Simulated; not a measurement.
# Several inputs for GaN with Mg replacing Ga

Cell: a supercell of GaN (wurtzite type, P6_3mc) built from a COD entry (the entry's cell lengths or inner coordinates differ somewhat from later room-temperature determinations), with all atoms left at the host's positions.

Space group P3m1 (No. 156); a = 6.3600, c = 10.3320 Å, γ = 120.00°.

| site | Wyckoff | site symmetry | x | y | z |
| --- | --- | --- | --- | --- | --- |
| Mg | 1a | 3m. | 0.0000 | 0.0000 | 0.0000 |
| Ga2 | 1a | 3m. | 0.0000 | 0.0000 | 0.5000 |
| Ga3 | 3d | .m. | 0.0000 | 0.5000 | 0.0000 |
| Ga4 | 3d | .m. | 0.0000 | 0.5000 | 0.5000 |
| Ga9 | 3d | .m. | 0.1667 | 0.8333 | 0.2500 |
| Ga10 | 3d | .m. | 0.1667 | 0.8333 | 0.7500 |
| Ga15 | 1c | 3m. | 0.6667 | 0.3333 | 0.2500 |
| Ga16 | 1c | 3m. | 0.6667 | 0.3333 | 0.7500 |
| N17 | 1a | 3m. | 0.0000 | 0.0000 | 0.1875 |
| N18 | 1a | 3m. | 0.0000 | 0.0000 | 0.6875 |
| N19 | 3d | .m. | 0.0000 | 0.5000 | 0.1875 |
| N20 | 3d | .m. | 0.0000 | 0.5000 | 0.6875 |
| N25 | 3d | .m. | 0.1667 | 0.8333 | 0.4375 |
| N26 | 3d | .m. | 0.1667 | 0.8333 | 0.9375 |
| N31 | 1c | 3m. | 0.6667 | 0.3333 | 0.4375 |
| N32 | 1c | 3m. | 0.6667 | 0.3333 | 0.9375 |

One atom of each set is listed.

Reference run. Computed with an electronic-structure code: DFT, PBE, plane waves and PAW, scalar-relativistic, 420 eV cutoff, Γ-centred 4×4×2 k-points, Fermi–Dirac smearing 0.01 eV, cell charge -1.

It gives V_zz (10²¹ V/m²) Mg 0.10 (η 0.00), N26 -4.62 (η 0.15), Ga10 -2.27 (η 0.18), among others. Each of these runs changes the input as listed (caps on SCF iterations aside):

A. hamiltonian.xc: pbe → pbesol; kpoints.mp_grid.grid: [4, 4, 2] → [6, 6, 3]
B. magnetization: not typed → {spin_polarized: true}; hamiltonian.xc: pbe → pbesol; kpoints.mp_grid.grid: [4, 4, 2] → [1, 1, 1]

**Question.** Which of these changes matter for the gradients?

**Answer.** 

| run | Mg V_zz (η) | N26 V_zz (η) | Ga10 V_zz (η) | largest change of a gradient tensor, all atoms | note |
| --- | --- | --- | --- | --- | --- |
| A | 0.10 (0.00) | -4.57 (0.15) | -2.25 (0.19) | 0.05 | converged; another functional |
| B | 0.61 (0.00) | -5.11 (0.97) | 0.91 (0.48) | 3.38 | converged; another functional; mesh coarser than the reference's |

Run B moves them most, on N17 (V_zz from -3.87 to -0.50); against its own size the tensor moves most on N19 among sites above 0.3 (by 3.19, V_zz from 0.31 to 3.09).

Run A changes hamiltonian.xc, kpoints.mp_grid.grid together, so the table can't tell their shares apart.

Run B changes magnetization, hamiltonian.xc, kpoints.mp_grid.grid together, so the table can't tell their shares apart.

On the reference run: The defect repeats with the cell of 32 atoms, so it feels its images: sites between two images don't show the values beside a lone defect, and zeros or small values of η there can come from the images' arrangement. Ga and N carry a gradient in the pure host already, so the values there aren't the defect's effect alone. A uniform background compensates the cell's charge. The cell keeps the host's lattice, where the PBE pressure is 7 GPa (in a charged cell this depends on the convention for the mean potential). The neighbours have not yet relaxed around the defect (largest force 1.9 eV/Å), so a real crystal will differ.

Run times: 3 timed runs behind this (inputs of 32 atoms) took 37 s to 3.1 min of wall time each, on one thread of Arm Neoverse V2. Launch command: `dft run input.yaml --threads 1 --pin off --max-ram 3072MiB --backend cpu --events-out ev --progress --plain --runs-dir out`. The machines were shared, so the times are rough. The program was a development build.
